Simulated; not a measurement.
## BaO: equation of state with LDA

The system is BaO.

```
Ba O
1.0
     3.81863    0.00000    0.00000
    -1.90932    3.30703    0.00000
     0.00000    0.00000    6.65420
Ba O
2 2
Direct
  0.66667 0.33333 0.75000
  0.33333 0.66667 0.25000
  0.00000 0.00000 0.00000
  0.00000 0.00000 0.50000
```

The cell comes from a database or a generator and needn't be the stable form of this composition.

```yaml
Program: an electronic-structure code
Task: equation of state
Functional: LDA
Potentials_or_basis: built-in PAW
Cutoff: 420 eV
Density_cutoff: 1680 eV
k_mesh: 8 × 8 × 4
Occupations: fermi-dirac, width 0.05 eV
Spin: no spin polarisation
```

```yaml
Equilibrium_volume: "19.23 Å³/atom (rough: see the caveat)"
Bulk_modulus_at_fixed_shape_and_positions: 85 GPa (rough)
```

Energy against volume, from the lowest point:
| volume (Å³/atom) | energy (meV/atom) |
| --- | --- |
| 19.747 | 0.00 |
| 20.168 | 7.60 |
| 20.588 | 18.98 |
| 21.008 | 33.64 |
| 21.428 | 51.20 |
| 21.848 | 71.36 |
| 22.268 | 93.83 |

All runs of the series together: 17 s on 2 threads of Intel(R) Xeon(R) Processor @ 2.70GHz (shared host).

Caveat: the minimum lies near or beyond the end of the volumes run; the cell was scaled at fixed shape and fractional positions, which overstates the stiffness of a crystal with free parameters, most of all of layers and chains. Spin-orbit coupling is left out, which matters for the levels of Ba.
